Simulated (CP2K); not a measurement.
Runs of CP2K 2026.2 on CsBr. The structure is cubic, space group Fm-3m (No. 225). Conventional cell: a = 7.322 Å, b = 7.322 Å, c = 7.322 Å, α = 90.00°, β = 90.00°, γ = 90.00°. Cs (site symmetry m-3m) is surrounded by 6 Br at 3.66 Å. Br (site symmetry m-3m) has 6 Cs at 3.66 Å as nearest neighbours. The cell comes from a database or a generator and needn't be the stable form of this composition.

| potentials or basis | gap on the mesh (eV) | pressure (GPa) |
| --- | --- | --- |
| POTENTIAL_UZH Cs GTH-PBE0-q9, Br GTH-PBE0-q7; DZVP-MOLOPT-SR-GTH basis | 4.47 | (a) |
| GTH_POTENTIALS Cs GTH-PADE-q9, Br GTH-PADE-q7; DZVP-MOLOPT-SR-GTH basis | 4.49 | (c) |
| GTH_POTENTIALS Cs GTH-PBE-q9, Br GTH-PBE-q7; DZVP-MOLOPT-SR-GTH basis | (b) | 0.4 |
| POTENTIAL_UZH Cs GTH-SCAN-q9, Br GTH-SCAN-q7; DZVP-MOLOPT-SR-GTH basis | 4.51 | 0.4 |
| GTH_POTENTIALS Cs GTH-BLYP-q9, Br GTH-BLYP-q7; DZVP-MOLOPT-SR-GTH basis | 4.41 | 0.5 |

Alike in all rows: task single point; level PBE; no spin polarisation; cell as given; k mesh 6 × 6 × 6; smearing fermi-dirac 0.05 eV.

Task: Estimate the missing entries.

Result: (a) 0.3; (b) 4.44; (c) 0.2.

Caveats: spin-orbit coupling is left out, which moves the levels of the heavy elements; the basis of atomic orbitals isn't converged, which shifts pressures, moduli and gaps; the potentials were made for another functional, which shifts forces and pressure (some runs).

A k mesh can miss the band edges, and the runs leave out spin-orbit coupling on Br, Cs.

Timing: 5 timed runs behind this (PBE single point; inputs of 2 atoms) took 26 to 27 s of wall time each (median 26 s), on one thread of Arm Neoverse V1. Launch command: `OMP_NUM_THREADS=1 cp2k.psmp -i csbr_scf.inp -o csbr_scf.out`. The hosts were shared, so the times are rough.
